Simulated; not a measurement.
Compressing ZrCo₃B₂: a fit and a missing row

ZrCo₃B₂, P6/mmm, a = 4.795 Å, c = 3.022 Å. The structure is a COD entry; whether it is the stable form wasn't checked. The program: PBEsol, PAW, 420 eV, Γ-centred 12×12×12 mesh on 6 atoms, Gaussian smearing 0.10 eV; no spin polarisation. Shape and atoms are relaxed at each volume; pressure is positive in compression.

| V (Å³/atom) | P (GPa) |
| --- | --- |
| 9.428 | 18.84 |
| 9.729 | ? |
| 10.030 | 0.02 |
| 10.331 | -7.41 |
| 10.632 | -13.76 |

Problem. Take V0 = 10.030 Å³/atom, count pressures from its P0 = 0.02 GPa, fit the third-order Birch–Murnaghan form to the other rows, and predict the missing pressure.

Solution. With the Eulerian strain f = ½[(V0/V)^(2/3) − 1] and y = (P − P0)/[3f(1 + 2f)^(5/2)], the form is the line y = B0 + 1.5 B0 (B0′ − 4) f. Rows (f, y): 0.02106, 268.7; -0.00976, 266.6; -0.01906, 265.6. Means f = -0.002587, y = 266.97; Σ(Δf)² = 0.0008820, ΣΔfΔy = 0.06613; the slope is their ratio. y = 267.2 + 74.98 f GPa, so B0 = 267.2 GPa and B0′ = 4 + 2 × (74.98)/(3 × 267.2) = 4.19. At V = 9.729, f = 0.01026, y = 267.97 and P = 8.70 GPa. The run gave 8.70 GPa, the same to the digits shown.

Wall time of the runs with 6 atoms in the input, where recorded: PBEsol fixed-volume relaxation (4 runs), 53 to 86 s each; PBEsol cell relaxation, 2.1 min. They ran on one thread of Arm Neoverse V1. This isn't a like-for-like benchmark. The hosts were shared, so the times are rough. The program was a development build.
